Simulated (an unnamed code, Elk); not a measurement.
## GaP (F-43m): several responses side by side

The conventional cell has a = 5.439 Å, b = 5.439 Å, c = 5.439 Å, α = 90.00°, β = 90.00°, γ = 90.00°. Ga (atom 1) has 4 P at 2.35 Å as nearest neighbours. Around P (atom 2) lie 4 Ga at 2.35 Å.

The unnamed code runs use the cell relaxed by PAW under their functional, Elk runs the cell as listed.

Q: What are its gap and electron mass? (PBEsol, all-electron LAPW in the unnamed code, scalar-relativistic; a = 5.439 Å; k mesh 8×8×8, fixed occupations, basis error target 1 meV/atom)

A: Kohn-Sham band edges (the gap between refined extrema, the direct gap on the fine mesh): gap = 1.45 eV, least direct gap = 1.80 eV, electron conductivity mass = 0.306 mₑ, ε∞ without local fields (PAW) = 11.26.

Q: How far does TB-mBJ open the gap? (TB-mBJ, all-electron APW+lo in Elk 11.2.3 with local patches, scalar-relativistic; a = 5.451 Å; k mesh 16×16×16, Fermi-Dirac smearing of 0.027 eV, RKmax 7.5; semilocal: LDA on 16×16×16)

A: Kohn-Sham gaps on a k mesh: semilocal gap = 1.44 eV, TB-mBJ gap = 2.29 eV, c = 1.21.

Q: How stiff is it? (PBEsol, all-electron LAPW in the unnamed code, scalar-relativistic; a = 5.439 Å; k mesh 8×8×8, strains of ±0.005, fixed occupations, basis error target 1 meV/atom)

A: Elastic moduli (Hill averages, relaxed ions; θ_D from sound speeds over directions): B = 84.9 GPa, G = 53.3 GPa, C11 = 135 GPa, C44 = 67.5 GPa, ν = 0.241, θ_D = 432 K.

Q: How does it vibrate? (PBEsol, all-electron LAPW in the unnamed code, scalar-relativistic; a = 5.439 Å; k mesh 8×8×8, fixed occupations, basis error target 0.5 meV/atom; q mesh 2×2×2)

A: Harmonic phonons by finite displacements (no LO-TO term; negative means unstable): highest mode = 363 cm⁻¹, lowest at L = 77.8 cm⁻¹, lowest at X = 99.5 cm⁻¹, highest at Γ = 357 cm⁻¹.

Q: How does it screen a field? (PBEsol, PAW on the unnamed code's default frozen-core files (fitted under PBE), scalar-relativistic; a = 5.439 Å; k mesh 8×8×8, fixed occupations, cutoff 420 eV)

A: Dielectric response and Born charges by linear response (direction means): ε∞ = 10.63, largest |Z*| = 2.11 e, ε₀ = 12.6.

Q: How much do local fields and the kernel change ε∞?

A: From 11.26 (independent particles) to 10.63 (linear response), -6 %. The two sums use different k meshes, so a part of a few per cent can be the mesh's.

Limits of these numbers: no spin-orbit coupling on heavy atoms (band edges, TB-mBJ); semilocal gaps are low, and light masses and ε∞ follow the gap (band edges); TB-mBJ has no energy functional, levels alone carry meaning (TB-mBJ); constants at zero field, no piezoelectric stiffening (moduli); frozen-core PAW files fitted under PBE, their cores solved anew for the functional of the run (field response); zone-boundary modes aren't tested (field response); field response not resolved by the mesh (field response); semilocal gaps are low, so ε∞ comes out large.

Timing: 8 of the runs behind this, on 1 to 2 threads of various AMD EPYC, Arm Neoverse and Intel Xeon processors. Among them: PBEsol band structure in the unnamed code (2 runs, 2 atoms), 33 to 48 s each on one thread; PBEsol elastic-constant run in the unnamed code (2 atoms), 82 s on one thread; PBEsol phonon run in the unnamed code (2 runs), 22 s to 7.9 min each on 2 threads. Each time covers all that its run computed. The hosts were shared, so the times are rough. The unnamed code was a development build.
